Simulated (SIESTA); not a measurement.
## CoCl2 in SIESTA: convergence with EnergyShift

Input of the first run (EnergyShift 0.05); the others differ in this setting and in those tied to it:

run.py

```python
from ase import Atoms
from ase.calculators.siesta import Siesta
from ase.units import Ry, GPa

atoms = Atoms(
    ['Cl', 'Co', 'Cl', 'Cl', 'Co', 'Cl'],
    cell=[
        [3.5439982546, -0.0, 0.0],
        [-1.7719991273, 3.0691925194, 0.0],
        [0.0, 0.0, 23.715],
    ],
    scaled_positions=[
        [0.0, 0.0, 0.3162555345],
        [0.6666666667, 0.3333333333, 0.3775036896],
        [0.3333333333, 0.6666666667, 0.4387518448],
        [0.6666666667, 0.3333333333, 0.5612481552],
        [0.3333333334, 0.6666666667, 0.6224963104],
        [0.0, 0.0, 0.6837444655],
    ],
    pbc=True,
)

fdf = {
    'SCFMustConverge': False,
    'DM.InitSpin': ['  1   0.000', '  2   2.000', '  3   0.000', '  4   0.000', '  5   2.000', '  6   0.000'],
    'OccupationFunction': 'FD',
    'ElectronicTemperature': '0.05 eV',
    'Slab.DipoleCorrection': 'vacuum',
    'MaxSCFIterations': '200',
    'SCF.Mixer.Method': 'Pulay',
    'SCF.Mixer.Weight': '0.1',
    'SCF.Mixer.History': '10',
    'SCF.DM.Tolerance': '5.0e-05',
    'SCF.H.Tolerance': '1.0e-03 eV',
    'WriteForces': 'true',
    'Charge.Mulliken': 'end',
    'PAO.Basis': ['Co.2 5', 'n=3 0 2', '  1.977 0.000', 'n=4 0 2', '  5.068 0.000', 'n=3 1 2', '  2.152 0.000', 'n=4 1 1', '  5.068', 'n=3 2 2', '  2.997 0.000'],
}
calc = Siesta(
    label="CoCl2",
    command="siesta < PREFIX.fdf > PREFIX.out",
    pseudo_path="pseudos",
    pseudo_qualifier="",
    xc=('LDA', 'PW92'),
    basis_set="DZP",
    mesh_cutoff=800 * Ry,
    energy_shift=0.05 * Ry,
    kpts=[5, 5, 1],
    spin="collinear",
    fdf_arguments=fdf,
)
atoms.calc = calc

print(f"energy = {atoms.get_potential_energy():.6f} eV")
free = atoms.get_potential_energy(force_consistent=True)
print(f"free energy = {free:.6f} eV")
print("forces (eV/A):")
print(atoms.get_forces(apply_constraint=False).round(6))
print("stress (GPa, Voigt order, tension positive):", (atoms.get_stress() / GPa).round(4))
```

Potentials or basis: PseudoDojo 0.4 standard (LDA files), DZP (energy shift 0.05 Ry; two zetas on semicore shells).

Run with:

```console
$ python run.py
```

Hardware: 1 thread of Arm Neoverse V1 (shared host).

| EnergyShift | energy less the tightest run, at zero smearing (meV/atom) | largest force (eV/Å) | largest site moment (μB) | SCF cycles | CPU time (s) | peak memory (GiB) |
| --- | --- | --- | --- | --- | --- | --- |
| 0.05 | 5180.45 | 3.869 | 2.77 | 22 | 31 | 0.33 |
| 0.03 | 2712.70 | 2.819 | 2.69 | 19 | 34 | 0.35 |
| 0.02 | 1607.44 | 2.285 | 2.64 | 17 | 37 | 0.37 |
| 0.01 | 639.77 | 1.733 | 2.58 | 17 | 49 | 0.41 |
| 0.005 | 249.44 | 1.408 | 2.54 | 19 | 72 | 0.45 |
| 0.003 | 119.18 | 1.297 | 2.51 | 19 | 89 | 0.48 |
| 0.002 | 58.60 | 1.263 | 2.50 | 18 | 100 | 0.51 |
| 0.001 | 0.00 | 1.236 | 2.49 | 18 | 140 | 0.56 |

Against the tightest run, the largest site moment stays within 0.02 μB from 0.002 on. Not settled before the last step: the energy (to 1 meV/atom), the largest force (to 0.005 eV/Å). The tightest run that finished is the yardstick and may itself not be fully converged.

Caveat, for the tightest run too: the k mesh is coarse (spacing up to 0.41 Å⁻¹), so the values aren't converged; short orbitals over semicore shells can move pressures by several GPa; the cell's inner coordinates are idealised or old, which leaves forces on the atoms; the basis of atomic orbitals isn't converged, which shifts pressures, moduli and gaps.
